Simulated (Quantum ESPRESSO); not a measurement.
# WN2 (P-6m2) in Quantum ESPRESSO: a series of runs, part 3 of 3

Quantum ESPRESSO 7.5. The steps go on from the part before.

## Step 4: Phonons, PBE, target pressure 80 GPa, at which the enthalpy is minimised

Input file pw.in:

```
&CONTROL
  calculation = 'scf'
  prefix = 'pwscf'
  outdir = './tmp'
  pseudo_dir = './pseudo'
  tprnfor = .true.
  tstress = .true.
  disk_io = 'low'
/
&SYSTEM
  ibrav = 0
  celldm(1) = 8
  nat = 3
  ntyp = 2
  ecutwfc = 84
  nbnd = 19
  occupations = 'smearing'
  smearing = 'fd'
  degauss = 0.00367493
/
&ELECTRONS
  conv_thr = 6d-10
  electron_maxstep = 120
  mixing_beta = 0.5
/
ATOMIC_SPECIES
W    183.8400 W.upf
N     14.0070 N.upf
CELL_PARAMETERS alat
  0.6889024276299   0.0000000000000   0.0000000000000
 -0.3444512138031   0.5966070030421   0.0000000000000
  0.0000000000000   0.0000000000000   0.9215033852608
ATOMIC_POSITIONS crystal
W      0.6666666667    0.3333333333    0.5000000000
N      0.0000000000    0.0000000000    0.1817509600
N      0.0000000000    0.0000000000    0.8182490400
K_POINTS automatic
6 6 4 0 0 1
```

Input file relax.in:

```
&CONTROL
  calculation = 'vc-relax'
  prefix = 'pwscf'
  outdir = './tmp'
  pseudo_dir = './pseudo'
  tprnfor = .true.
  tstress = .true.
  disk_io = 'low'
  nstep = 40
  forc_conv_thr = 0.0001
  etot_conv_thr = 1d-06
/
&SYSTEM
  ibrav = 0
  celldm(1) = 8
  nat = 3
  ntyp = 2
  ecutwfc = 84
  nbnd = 19
  occupations = 'smearing'
  smearing = 'fd'
  degauss = 0.00367493
/
&ELECTRONS
  conv_thr = 6d-10
  electron_maxstep = 120
  mixing_beta = 0.5
/
&IONS
  ion_dynamics = 'bfgs'
/
&CELL
  cell_dynamics = 'bfgs'
  press = 800
  press_conv_thr = 0.2
/
ATOMIC_SPECIES
W    183.8400 W.upf
N     14.0070 N.upf
CELL_PARAMETERS alat
  0.6889024276299   0.0000000000000   0.0000000000000
 -0.3444512138031   0.5966070030421   0.0000000000000
  0.0000000000000   0.0000000000000   0.9215033852608
ATOMIC_POSITIONS crystal
W      0.6666666667    0.3333333333    0.5000000000
N      0.0000000000    0.0000000000    0.1817509600
N      0.0000000000    0.0000000000    0.8182490400
K_POINTS automatic
6 6 4 0 0 1
```

Input file scf2.in:

```
&CONTROL
  calculation = 'scf'
  prefix = 'pwscf'
  outdir = './tmp'
  pseudo_dir = './pseudo'
  tprnfor = .true.
  tstress = .true.
  disk_io = 'low'
/
&SYSTEM
  ibrav = 0
  celldm(1) = 8
  nat = 3
  ntyp = 2
  ecutwfc = 84
  nbnd = 19
  occupations = 'fixed'
/
&ELECTRONS
  conv_thr = 1d-13
  electron_maxstep = 120
  mixing_beta = 0.5
  startingpot = 'file'
  startingwfc = 'file'
/
ATOMIC_SPECIES
W    183.8400 W.upf
N     14.0070 N.upf
CELL_PARAMETERS alat
  0.6463011237614   0.0000000000000   0.0000000000000
 -0.3231505618807   0.5597131916718   0.0000000000000
  0.0000000000000   0.0000000000000   0.8968538689575
ATOMIC_POSITIONS crystal
W      0.6666666667    0.3333333333    0.5000000000
N      0.0000000000    0.0000000000    0.1768020876
N      0.0000000000    0.0000000000    0.8231979124
K_POINTS automatic
6 6 4 0 0 1
```

Input file ph.in:

```
phonons of WN2
&INPUTPH
  prefix = 'pwscf'
  outdir = './tmp'
  tr2_ph = 1d-18
  fildyn = 'dyn'
  niter_ph = 90
  alpha_mix(1) = 0.7
  epsil = .true.
/
0.0000000000 0.0000000000 0.0000000000
```

Input file dynmat.in:

```
&INPUT
  fildyn = 'dyn'
  asr = 'crystal'
  lperm = .true.
  filout = 'dynmat.disp'
  fileig = 'dynmat.eig'
/
```

Input file dynmat_lo.in:

```
&INPUT
  fildyn = 'dyn'
  asr = 'crystal'
  filout = 'dynmat_lo.disp'
  fileig = 'dynmat_lo.eig'
  q(1) = 0
  q(2) = 0
  q(3) = 1
/
```

Potentials or basis: PseudoDojo 0.4.1 SR PBE standard.

Launch:

```bash
> OMP_NUM_THREADS=1 pw.x -in pw.in > pw.out
> OMP_NUM_THREADS=1 pw.x -in relax.in > relax.out
> OMP_NUM_THREADS=1 pw.x -in scf2.in > scf2.out
> OMP_NUM_THREADS=1 ph.x -in ph.in > ph.out
> OMP_NUM_THREADS=1 dynmat.x -in dynmat.in > dynmat.out
> OMP_NUM_THREADS=1 dynmat.x -in dynmat_lo.in > dynmat_lo.out
```

pw.out:

```text
This program is part of the open-source Quantum ESPRESSO suite
     for quantum simulation of materials; please cite
[... 9 lines left out ...]
     --------------------
     sticks:   dense  smooth     PW     G-vecs:    dense   smooth      PW
     Sum         703     703    211                20149    20149    3245

     Using Slab Decomposition

     bravais-lattice index     =            0
     lattice parameter (alat)  =       8.0000  a.u.
     unit-cell volume          =     193.9157 (a.u.)^3
     number of atoms/cell      =            3
     number of atomic types    =            2
     number of electrons       =        24.00
     number of Kohn-Sham states=           19
     kinetic-energy cutoff     =      84.0000  Ry
     charge density cutoff     =     336.0000  Ry
     scf convergence threshold =      6.0E-10
     mixing beta               =       0.5000
     number of iterations used =            8  plain     mixing
     Exchange-correlation= PBE
                           (   1   4   3   4   0   0   0)

     celldm(1)=   8.000000  celldm(2)=   0.000000  celldm(3)=   0.000000
     celldm(4)=   0.000000  celldm(5)=   0.000000  celldm(6)=   0.000000

     crystal axes: (cart. coord. in units of alat)
               a(1) = (   0.688902   0.000000   0.000000 )
               a(2) = (  -0.344451   0.596607   0.000000 )
               a(3) = (   0.000000   0.000000   0.921503 )

     reciprocal axes: (cart. coord. in units 2 pi/alat)
               b(1) = (  1.451584  0.838073 -0.000000 )
               b(2) = (  0.000000  1.676145  0.000000 )
               b(3) = (  0.000000 -0.000000  1.085183 )

     PseudoPot. # 1 for W  read from file:
     W.upf
     Pseudo is Norm-conserving + core correction, Zval = 14.0
     Generated using ONCVPSP code by D. R. Hamann
     Using radial grid of 1396 points,  8 beta functions with:
                l(1) =   0
                l(2) =   0
                l(3) =   1
                l(4) =   1
                l(5) =   2
                l(6) =   2
                l(7) =   3
                l(8) =   3

     PseudoPot. # 2 for N  read from file:
     N.upf
     Pseudo is Norm-conserving + core correction, Zval =  5.0
     Generated using ONCVPSP code by D. R. Hamann
     Using radial grid of 1058 points,  4 beta functions with:
                l(1) =   0
                l(2) =   0
                l(3) =   1
                l(4) =   1

     atomic species   valence    mass     pseudopotential
     W                14.00   183.84000     W ( 1.00)
     N                 5.00    14.00700     N ( 1.00)

     12 Sym. Ops. (no inversion) found

   Cartesian axes

     site n.     atom                  positions (alat units)
         1        W      tau(   1) = (   0.3444512   0.1988690   0.4607517  )
         2        N      tau(   2) = (   0.0000000   0.0000000   0.1674841  )
         3        N      tau(   3) = (   0.0000000   0.0000000   0.7540193  )

     number of k points=    14  Fermi-Dirac smearing, width (Ry)=  0.0037
                       cart. coord. in units 2pi/alat
        k(    1) = (   0.0000000   0.0000000   0.1356479), wk =   0.0277778
        k(    2) = (   0.0000000   0.0000000   0.4069437), wk =   0.0277778
        k(    3) = (   0.0000000   0.2793575   0.1356479), wk =   0.1666667
        k(    4) = (   0.0000000   0.2793575   0.4069437), wk =   0.1666667
        k(    5) = (   0.0000000   0.5587151   0.1356479), wk =   0.1666667
        k(    6) = (   0.0000000   0.5587151   0.4069437), wk =   0.1666667
        k(    7) = (   0.0000000  -0.8380726   0.1356479), wk =   0.0833333
        k(    8) = (   0.0000000  -0.8380726   0.4069437), wk =   0.0833333
        k(    9) = (   0.2419307   0.4190363   0.1356479), wk =   0.1666667
        k(   10) = (   0.2419307   0.4190363   0.4069437), wk =   0.1666667
        k(   11) = (   0.2419307   0.6983939   0.1356479), wk =   0.3333333
        k(   12) = (   0.2419307   0.6983939   0.4069437), wk =   0.3333333
        k(   13) = (   0.4838615   0.8380726   0.1356479), wk =   0.0555556
        k(   14) = (   0.4838615   0.8380726   0.4069437), wk =   0.0555556

     Dense  grid:    20149 G-vectors     FFT dimensions: (  36,  36,  45)

     Initial potential from superposition of free atoms

     starting charge      23.9995, renormalised to      24.0000
     Starting wfcs are   18 randomized atomic wfcs +    1 random wfcs

     Self-consistent Calculation

     iteration #  1     ecut=    84.00 Ry     beta= 0.50
     Davidson diagonalization with overlap
     ethr =  1.00E-02,  avg # of iterations =  5.1

     total energy              =    -193.06472858 Ry
     estimated scf accuracy    <       0.52760671 Ry

     iteration #  2     ecut=    84.00 Ry     beta= 0.50
     Davidson diagonalization with overlap
     ethr =  2.20E-03,  avg # of iterations =  2.0

     total energy              =    -193.15911137 Ry
     estimated scf accuracy    <       0.51770373 Ry

     iteration #  3     ecut=    84.00 Ry     beta= 0.50
     Davidson diagonalization with overlap
     ethr =  2.16E-03,  avg # of iterations =  1.3

     total energy              =    -193.25897399 Ry
     estimated scf accuracy    <       0.01081334 Ry

     iteration #  4     ecut=    84.00 Ry     beta= 0.50
     Davidson diagonalization with overlap
     ethr =  4.51E-05,  avg # of iterations =  2.7

     total energy              =    -193.26084405 Ry
     estimated scf accuracy    <       0.00092395 Ry

     iteration #  5     ecut=    84.00 Ry     beta= 0.50
     Davidson diagonalization with overlap
     ethr =  3.85E-06,  avg # of iterations =  4.9
[... 8 lines left out ...]
     total energy              =    -193.26096146 Ry
     estimated scf accuracy    <       0.00000347 Ry

     iteration #  7     ecut=    84.00 Ry     beta= 0.50
     Davidson diagonalization with overlap
     ethr =  1.45E-08,  avg # of iterations =  2.0

     total energy              =    -193.26096215 Ry
     estimated scf accuracy    <       0.00000012 Ry

     iteration #  8     ecut=    84.00 Ry     beta= 0.50
     Davidson diagonalization with overlap
     ethr =  5.14E-10,  avg # of iterations =  3.2

     total energy              =    -193.26096221 Ry
     estimated scf accuracy    <       0.00000004 Ry

     iteration #  9     ecut=    84.00 Ry     beta= 0.50
     Davidson diagonalization with overlap
     ethr =  1.55E-10,  avg # of iterations =  1.7

     End of self-consistent calculation

          k = 0.0000 0.0000 0.1356 (  2499 PWs)   bands (ev):

   -57.1556 -21.3656 -21.1385 -21.1385  -2.9555   4.4785   7.7397  11.6420
    11.6420  15.1992  15.1992  16.3914  19.3289  19.3289  21.2444  21.8997
    21.8997  25.9333  29.8903

          k = 0.0000 0.0000 0.4069 (  2488 PWs)   bands (ev):

   -57.1554 -21.3923 -21.1375 -21.1375  -2.2484   2.1576  10.9949  12.2832
    12.2832  13.7354  13.7354  15.0549  20.1374  20.1374  22.0921  22.0921
    22.1124  24.6648  26.5565

          k = 0.0000 0.2794 0.1356 (  2519 PWs)   bands (ev):

   -57.1412 -21.3573 -21.3254 -21.1864  -2.6429   4.5664   7.8654  10.6838
    11.9213  14.7947  14.8441  15.9710  19.4768  19.6804  21.7450  22.6920
    23.1782  26.3669  30.0963

          k = 0.0000 0.2794 0.4069 (  2497 PWs)   bands (ev):

   -57.1409 -21.3555 -21.3491 -21.1852  -2.1119   2.6257  10.5565  11.5534
    12.0934  13.1687  14.1025  15.3909  20.4109  20.6128  21.1656  22.1454
    23.8105  26.1150  27.1287

          k = 0.0000 0.5587 0.1356 (  2526 PWs)   bands (ev):

   -57.1122 -21.7743 -21.2809 -21.2443  -2.0085   4.5009   8.0467   9.4822
    12.1983  14.3386  14.3981  15.5111  20.2608  20.3056  22.2772  24.0483
    25.6189  27.4763  29.2479

          k = 0.0000 0.5587 0.4069 (  2521 PWs)   bands (ev):

   -57.1120 -21.7701 -21.2793 -21.2632  -1.8523   3.4742   9.5938  10.5858
    11.4771  12.6994  15.4088  16.0068  19.9725  21.0826  21.6340  22.6147
    24.8736  28.1116  29.2077

          k = 0.0000-0.8381 0.1356 (  2510 PWs)   bands (ev):

   -57.0977 -21.9737 -21.3274 -21.2032  -1.6804   4.3915   7.9028   9.1512
    12.1742  14.3288  14.3560  15.4204  20.8975  21.0853  22.8369  24.6154
    25.9918  26.7829  30.0080

          k = 0.0000-0.8381 0.4069 (  2530 PWs)   bands (ev):

   -57.0974 -21.9687 -21.3257 -21.2195  -1.7256   3.8219   9.1096  10.2522
    11.1780  12.9157  15.6100  16.1921  21.3318  21.3416  22.0869  22.8572
    23.3988  27.8540  30.8472

          k = 0.2419 0.4190 0.1356 (  2517 PWs)   bands (ev):

   -57.1195 -21.6329 -21.2994 -21.2647  -2.1683   4.5668   8.1524   9.7414
    11.9166  13.7104  14.9819  15.9042  19.7221  20.4002  21.8571  23.8265
    25.3410  27.1529  29.6165

          k = 0.2419 0.4190 0.4069 (  2527 PWs)   bands (ev):

   -57.1192 -21.6293 -21.2978 -21.2850  -1.9141   3.3021  10.0846  10.4488
    11.7002  12.7132  14.9756  16.0410  19.6752  21.1087  21.4081  22.5535
    25.1338  27.7240  28.5251

          k = 0.2419 0.6984 0.1356 (  2520 PWs)   bands (ev):

   -57.0977 -21.8717 -21.4387 -21.2033  -1.6794   4.4791   8.3001   9.2812
    11.3245  13.0776  15.4391  16.0209  19.8904  21.4485  22.4814  24.7672
    26.3814  27.9776  29.9569

          k = 0.2419 0.6984 0.4069 (  2528 PWs)   bands (ev):

   -57.0975 -21.8671 -21.4365 -21.2196  -1.7167   3.9152   9.2738  10.0422
    11.1844  12.9843  15.4505  16.4963  19.3996  21.3115  22.3161  22.7979
    25.1501  28.5867  30.2771

          k = 0.4839 0.8381 0.1356 (  2544 PWs)   bands (ev):

   -57.0904 -21.7749 -21.6673 -21.1827  -1.5118   4.5136   8.6212   9.8068
    10.0815  12.3076  16.3605  16.4716  18.9964  21.5391  22.9176  25.0273
    27.2670  28.9888  29.8584

          k = 0.4839 0.8381 0.4069 (  2514 PWs)   bands (ev):

   -57.0902 -21.7702 -21.6647 -21.1978  -1.6416   4.1739   8.9979   9.9456
    11.0592  13.7868  14.4661  17.2928  19.3868  19.6205  22.6264  23.2499
    26.7208  29.4878  29.5092

     the Fermi energy is    18.1440 ev

!    total energy              =    -193.26096221 Ry
     estimated scf accuracy    <          1.3E-10 Ry
     smearing contrib. (-TS)   =      -0.00000000 Ry
     internal energy E=F+TS    =    -193.26096221 Ry

     The total energy is F=E-TS. E is the sum of the following terms:
     one-electron contribution =     -23.59662870 Ry
     hartree contribution      =      26.77013984 Ry
     xc contribution           =     -45.41403770 Ry
     ewald contribution        =    -151.02043565 Ry

     convergence has been achieved in   9 iterations

     Forces acting on atoms (cartesian axes, Ry/au):

     atom    1 type  1   force =    -0.00000000   -0.00000000    0.00000000
     atom    2 type  2   force =     0.00000000    0.00000000    0.00128435
     atom    3 type  2   force =     0.00000000    0.00000000   -0.00128435

     Total force =     0.001816     Total SCF correction =     0.000005

     Computing stress (Cartesian axis) and pressure

          total   stress  (Ry/bohr**3)                   (kbar)     P=       37.36
   0.00021145  -0.00000000   0.00000000           31.11       -0.00        0.00
  -0.00000000   0.00021145  -0.00000000           -0.00       31.11       -0.00
   0.00000000   0.00000000   0.00033911            0.00        0.00       49.88

=------------------------------------------------------------------------------=
   JOB DONE.
=------------------------------------------------------------------------------=
```

Wall time 5.4 min (1 thread of Intel Xeon Platinum 8259CL at 2.50GHz (Skylake/Cascade Lake), shared host); peak memory 0.07 GiB.

What came out:

```
Free energy                                             : -2628.4981 eV
Relaxed volume                                          : 8.20 Å³/atom
Relaxed cell                                            : a = 2.736 Å, b = 2.736 Å, c = 3.797 Å, α = 90.00°, β = 90.00°, γ = 120.00°
Space group after relaxing (to 0.05 Å)                  : P-6m2 (No. 187)
Pressure after relaxing                                 : 80.0 GPa
Electronic dielectric tensor (diagonal)                 : 12.81, 12.81, 10.78
Born charges (mean of the diagonal)                     : W +0.43; N -0.21 e
Highest phonon frequency at Γ, LO-TO splitting left out : 1387 cm⁻¹
Static dielectric tensor (diagonal)                     : 12.90, 12.90, 10.78
```

The path:
| step | energy change (eV) | largest force (eV/Å) | pressure (GPa) | volume (Å³) |
| --- | --- | --- | --- | --- |
| 1 | 0.0000 | 0.0330 | 3.74 | 28.74 |
| 2 | 8.2737 | 3.4981 | 380.53 | 18.95 |
| 3 | 0.6229 | 0.6109 | 63.22 | 25.46 |
| 4 | 1.0396 | 0.4973 | 84.86 | 24.45 |
| 5 | 0.9644 | 0.5241 | 80.66 | 24.59 |
| 6 | 0.9284 | 0.0498 | 78.75 | 24.66 |
| 7 | 0.9551 | 0.0130 | 80.25 | 24.61 |
| 8 | 0.9506 | 0.0013 | 80.00 | 24.61 |

Final structure:
```yaml
crystal:
  lattice:
    - [2.73606, 0.00000, 0.00000]
    - [-1.36803, 2.36950, 0.00000]
    - [0.00000, 0.00000, 3.79676]
  atoms:
    - { symbol: W, position: [0.66667, 0.33333, 0.50000] }
    - { symbol: N, position: [0.00000, 0.00000, 0.17680] }
    - { symbol: N, position: [0.00000, 0.00000, 0.82320] }
```

Levels at points of the mesh, in eV from the valence-band top:
| k point | band 8 | band 9 | band 10 | band 11 | band 12 | band 13 | band 14 | band 15 | band 16 | band 17 |
| --- | --- | --- | --- | --- | --- | --- | --- | --- | --- | --- |
| (0.00, 0.00, 0.12) | -6.28 | -6.28 | -2.24 | -2.24 | -1.56 | 2.08 | 2.08 | 4.80 | 5.35 | 5.35 |

Phonon frequencies in cm⁻¹ (negative: imaginary):
```csv
q point,frequencies
"(0.000, 0.000, 0.000)",1 1 4 667 667 679 679 885 1387
```

Electronic dielectric tensor:
```
12.81  0.00  0.00
 0.00 12.81  0.00
 0.00  0.00 10.78
```

Born effective charge tensors (e):
atom 1, W
```
 0.68  0.00  0.00
 0.00  0.68  0.00
 0.00  0.00 -0.07
```
atom 2, N
```
-0.35  0.00  0.00
 0.00 -0.35  0.00
 0.00  0.00  0.07
```
atom 3, N
```
-0.35  0.00  0.00
 0.00 -0.35  0.00
 0.00  0.00  0.07
```

Optical modes at Γ, degenerate ones joined, polar ones without the macroscopic field:
| cm⁻¹ | components | symmetry | active in | IR intensity, summed ((D/Å)²/amu) |
| --- | --- | --- | --- | --- |
| 667 | 2 | E' | IR and Raman | 0.89 |
| 679 | 2 | E'' | Raman | 0.00 |
| 885 | 1 | A''2 | IR | 0.01 |
| 1387 | 1 | A'1 | Raman | 0.00 |

Static dielectric tensor, electrons and zone-centre modes:
```
12.90  0.00  0.00
 0.00 12.90  0.00
 0.00  0.00 10.78
```

Caveat: the mesh is thin for the dielectric tensor, Born charges and intensities, which usually come out too large; the cell is more than 3 GPa from zero pressure, which shifts response properties. The run has no spin-orbit coupling, so splittings on W are missing.

## Step 5: Overview

| cell | pressure (GPa) |
| --- | --- |
| relaxed | 0.0 |
| relaxed to 10 GPa | 10.0 |
| relaxed to 80 GPa | 80.0 |

Alike in all rows: task phonons; level PBE; potentials or basis PseudoDojo 0.4.1 SR PBE standard; no spin polarisation; k mesh 6 × 6 × 4, shifted; cutoff (eV) 1143; smearing fermi-dirac 0.05 eV.

Caveats: the cell is more than 3 GPa from zero pressure, which shifts response properties (some runs).

Absolute energies hang on the potentials; compare differences alone.
